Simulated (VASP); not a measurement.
Si2N2O (Sinoite): equation of state with PBE

Crystal: Si2N2O (Sinoite).

```
CELL_PARAMETERS angstrom
4.43450 -2.74650 0.00000
4.43450 2.74650 0.00000
0.00000 0.00000 4.84900
ATOMIC_POSITIONS crystal
Si 0.02780 0.33380 0.23100
Si 0.97220 0.66620 0.73100
Si 0.66620 0.97220 0.23100
Si 0.33380 0.02780 0.73100
O 0.78750 0.21250 0.27000
O 0.21250 0.78750 0.77000
N 0.09130 0.34410 0.87600
N 0.90870 0.65590 0.37600
N 0.65590 0.90870 0.87600
N 0.34410 0.09130 0.37600
```

- Program: VASP 6.6.1
- Task: equation of state
- Functional: PBE
- Potentials or basis: VASP PAW PBE potentials, release 64 (Si, O, N)
- Cutoff: 520 eV
- k mesh: 6 × 6 × 6
- Occupations: fermi-dirac, width 0.05 eV
- Spin: no spin polarisation

```json
{
 "Equilibrium volume": "12.16 Å³/atom",
 "Bulk modulus at fixed shape and positions": "205 GPa",
 "Pressure derivative of the bulk modulus": "4.0"
}
```

Energy against volume, from the lowest point:
```tsv
volume (Å³/atom)	energy (meV/atom)
11.103	67.75
11.339	39.17
11.575	18.86
11.812	6.03
12.048	0.00
12.284	0.13
12.520	5.84
```

All runs of the series together: 24 min on 1 thread of Intel(R) Xeon(R) Platinum 8488C (Sapphire Rapids), on a shared host.

Caveat: the cell was scaled at fixed shape and fractional positions, which overstates the stiffness of a crystal with free parameters, most of all of layers and chains.
